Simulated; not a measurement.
**SiGe: ab initio molecular dynamics**

Method: DFT PBEsol, scalar-relativistic, plane waves, PAW. The runs took a 420 eV cutoff, a shifted (0.5, 0.5, 0.5 steps) 2×2×2 mesh and Fermi–Dirac smearing (0.1 eV). The mesh is coarse. No spin polarisation.

16 atoms, starting at 1.04 times the perfect crystal's volume (space group F-43m, the cell as given, not relaxed at this level); Nosé–Hoover thermostat at 1200 K, fixed cell; 63 steps of 6 fs. The run is short and not equilibrated. The time step is on the long side.

First frame:

```
Si Ge
1.0
     5.61587    0.00000    5.61587
     5.61587    5.61587    0.00000
     0.00000    5.61587    5.61587
Si Ge
8 8
Direct
  0.00000 0.00000 0.00000
  0.00000 0.50000 0.00000
  0.50000 0.00000 0.00000
  0.50000 0.50000 0.00000
  0.00000 0.00000 0.50000
  0.00000 0.50000 0.50000
  0.50000 0.00000 0.50000
  0.50000 0.50000 0.50000
  0.37500 0.37500 0.37500
  0.37500 0.87500 0.37500
  0.87500 0.37500 0.37500
  0.87500 0.87500 0.37500
  0.37500 0.37500 0.87500
  0.37500 0.87500 0.87500
  0.87500 0.37500 0.87500
  0.87500 0.87500 0.87500
```

| Property | Result |
| --- | --- |
| Mean temperature over the second half | 1066 K |
| Mean pressure over the second half (kinetic part included) | -1.8 GPa |
| Mean potential energy above the perfect crystal (as given, at volume ratio 1; besides heat the difference comes from the volume, 4 % larger; its own run had another smearing, without effect beside its gap) | 150 meV/atom |
| Drift of the conserved energy over the run | 4.1 meV/atom |
| Mean-square drift of Ge from first to last step (mean shift of all atoms removed) | 0.13 Å² |
| Mean-square drift of Si from first to last step (mean shift of all atoms removed) | 0.08 Å² |

Pair distribution functions g(r), second half of the run, up to half the cell's height:

```csv
r (Å),Ge-Si
2.05,0.0
2.15,0.2
2.25,2.1
2.35,6.8
2.45,8.4
2.55,3.9
2.65,1.6
2.75,0.6
2.85,0.1
2.95,0.0
3.05,0.0
3.15,0.0
```

Along the run (potential energy from its first value; pressure with the kinetic part):

```csv
t (fs),T (K),ΔE_pot (meV/atom),P (GPa)
0.0,1200,0.0,-2.3
12.0,760,56.0,-1.9
24.0,332,110.0,-1.6
36.0,584,79.4,-2.0
48.0,851,50.5,-2.5
60.0,645,81.8,-2.5
72.0,376,120.1,-2.5
84.0,672,87.8,-2.9
96.0,904,67.3,-3.2
108.0,426,134.5,-2.6
120.0,190,166.4,-2.2
132.0,619,116.1,-2.4
144.0,1038,71.1,-2.6
156.0,923,92.1,-2.3
168.0,667,129.5,-1.8
180.0,969,95.5,-2.0
192.0,1036,93.6,-1.9
204.0,797,129.5,-1.6
216.0,904,121.0,-1.6
228.0,1149,97.8,-1.8
240.0,1290,88.3,-2.0
252.0,1082,120.6,-1.9
264.0,761,167.0,-1.5
276.0,1032,137.5,-1.8
288.0,1131,134.3,-1.9
300.0,1166,137.5,-2.0
312.0,1145,147.2,-2.0
324.0,1000,172.7,-1.7
336.0,1156,159.0,-1.8
348.0,1166,165.2,-1.7
360.0,1026,189.9,-1.4
372.0,1175,177.1,-1.5
```

Cost: 1 run of about 5.9 core-minutes (earlier runs that led there not counted), on Intel Xeon 6975P-C (Granite Rapids) (shared hosts).